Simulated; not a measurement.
YN:

```xyz
2
Lattice="0.0000 2.4385 2.4385 2.4385 0.0000 2.4385 2.4385 2.4385 0.0000" Properties=species:S:1:pos:R:3 pbc="T T T"
Y     0.0000    0.0000    0.0000
N     2.4385    2.4385    2.4385
```

Base run:

* Program: an electronic-structure code
* Functional: PBEsol
* Potentials or basis: all-electron PAW datasets made for the crystal
* Cutoff: 280 eV
* Density cutoff: 1120 eV
* k mesh: 6 × 6 × 6
* Occupations: fermi-dirac, width 0.05 eV
* Spin: no spin polarisation

Its results: band gap on the k mesh 0.09 eV, indirect (least direct gap 0.48 eV).

Q: After a change of settings the same cell gave: band gap on the k mesh 1.07 eV, indirect (least direct gap 1.53 eV). Which change was it?
A. potentials or basis from all-electron PAW datasets made for the crystal to all-electron LAPW, scalar-relativistic; cutoff from 280 eV to 246 eV; density cutoff from 1120 eV to 983 eV; k mesh from 6 × 6 × 6 to 9 × 9 × 9
B. functional from PBEsol to PBE
C. functional from PBEsol to PBE0; cutoff from 280 eV to 310 eV; density cutoff from 1120 eV to 1240 eV
D. functional from PBEsol to HSE06; cutoff from 280 eV to 310 eV; density cutoff from 1120 eV to 1240 eV

A: D.

HSE06 gives the wider gap, since exact exchange removes part of the self-interaction.

Not every run made on this cell is shown here.

Wall times with 2 atoms in the input: PBE single point, 2.8 s on one thread; PBEsol single point (2 runs), 1.6 to 6.4 s each on 1 to 2 threads; HSE06 single point, 1.8 min on one thread; PBE0 single point, 1.9 min on one thread. They ran on various AMD EPYC and Arm Neoverse processors. This isn't a like-for-like benchmark. The hosts were shared, and the program was a development build.
